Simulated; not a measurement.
## How Ni converges under different mixers and occupations

The cell (1 atom) is Ni as a measured crystal structure (space group Fm-3m). Source: COD entry 2100652; it may be a high-temperature, high-pressure or metastable form.

```
Ni
1.0
     0.00000    1.76993    1.76993
     1.76993    0.00000    1.76993
     1.76993    1.76993    0.00000
Ni
1
Direct
  0.00000 0.00000 0.00000
```

Atoms are numbered from 1 in the order listed.

Computed with DFT, PBE, PAW, plane waves, scalar-relativistic in a development build ahead of 0.2.0.

- Plane-wave cutoff: 420 eV
- k-point mesh: 15×15×15 (Γ-centred)
- Occupations: Fermi–Dirac smearing, 0.1 eV
- Valence electrons: 18
- Spin: collinear, starting moments Ni1 2.00 μB

Moments by site are taken inside atomic spheres; the rest lies between them.

The starting density is a sum of atomic densities. β is the mixing step of the charge; the magnetisation has a step of its own, which the program sets unless it is named.

A small moment in a metal is sensitive to the mesh and the smearing. With one magnetic atom in the cell its copies can only be parallel; orders in a larger cell may lie lower. Only one magnetic start was run, with no search, so the state need not be the lowest.

Command:
```sh
dft run input.yaml --threads 2 --pin off --max-ram 5120MiB --backend cpu --events-out ev --progress --plain --runs-dir out
```

Machine: 2 threads of Arm Neoverse V1, on a shared host.

One run per row. The search for lower states is off throughout, and rows that name a mixer don't switch to direct minimisation unless they say so. “A, then B” is a new run with the settings A changed by B. Counts include iterations that the program adds to test a close or to solve more bands, and some failed runs stop two short of their limit.

```tsv
settings	iteration limit	outcome	wall time (s)	result against the default run
default SCF settings	default	converged in 9 iterations	2.5	reference
cutoff 300 eV	100	converged in 9 iterations	1.3	free energy shifted by +280 meV/atom, so these numbers say nothing of the material, pressure 0.1 GPa against -3.1
Broyden, β 0.3, history 2, no preconditioner	100	converged in 15 iterations	2.9	the same free energy
Gaussian smearing, width 0.3 eV	100	converged in 9 iterations	2.1	free energy shifted by -9.9 meV/atom, zero-width estimate shifted by -0.2 meV/atom, pressure -2.9 GPa against -3.1
Broyden, β 1.0, history 3, no preconditioner	100	converged in 18 iterations	3	the same free energy
Anderson, β 1.0, history 2, no preconditioner	100	converged in 35 iterations	6	the same free energy
fixed occupations	100	input refused	0.05	inconsistent input (scf.occupations.method, magnetization): a σ = 0 step fill (method: fixed, or a smearing width below the step floor) with no hard lock on the total moment puts the same N_el/2 bands in each spin channel, [...]
fixed occupations, then Fermi–Dirac smearing of 0.1 eV	100	converged in 9 iterations	1.9	the same free energy
Fermi–Dirac width 0.001 eV, no switch to direct minimisation	100	converged in 9 iterations	2	free energy shifted by +27.0 meV/atom, zero-width estimate shifted by +0.6 meV/atom, pressure -3.4 GPa against -3.1
Broyden, β 0.3, history 8, no preconditioner	100	converged in 15 iterations	2.6	the same free energy
Anderson, β 0.02, history 12, no preconditioner	100	converged in 28 iterations	3.8	the same free energy
linear mixing, β 0.7, no preconditioner	100	not converged after 100 iterations	29	cycles
linear mixing, β 0.7, no preconditioner, then β lowered to 0.175	100	converged in 67 iterations	7.6	the same free energy
linear mixing, β 0.7, no preconditioner, then a switch to direct minimisation allowed after 20 iterations, with a limit of 100	100	converged in 27 iterations	13	a free energy 36.9 meV/atom higher (another state), pressure -4.1 GPa against -3.1, moments Ni1 0.00 μB against Ni1 0.68
linear mixing, β 0.7, no preconditioner, then mixing history raised to 8	100	converged in 13 iterations	2.4	the same free energy
linear mixing, β 0.7, no preconditioner, then Kerker preconditioner added	100	not converged after 100 iterations	26	cycles
```

With the default settings (MSR1 mixing, preconditioner none) the run converges, spin-polarised, site moments Ni1 0.68 μB, total 0.64 μB per cell, no gap on the k-mesh. At the default threshold and band count the same state takes 9 iterations at best (“default SCF settings”) and 67 at worst (“linear mixing, β 0.7, no preconditioner, then β lowered to 0.175”). 3 of 16 runs gave no result.
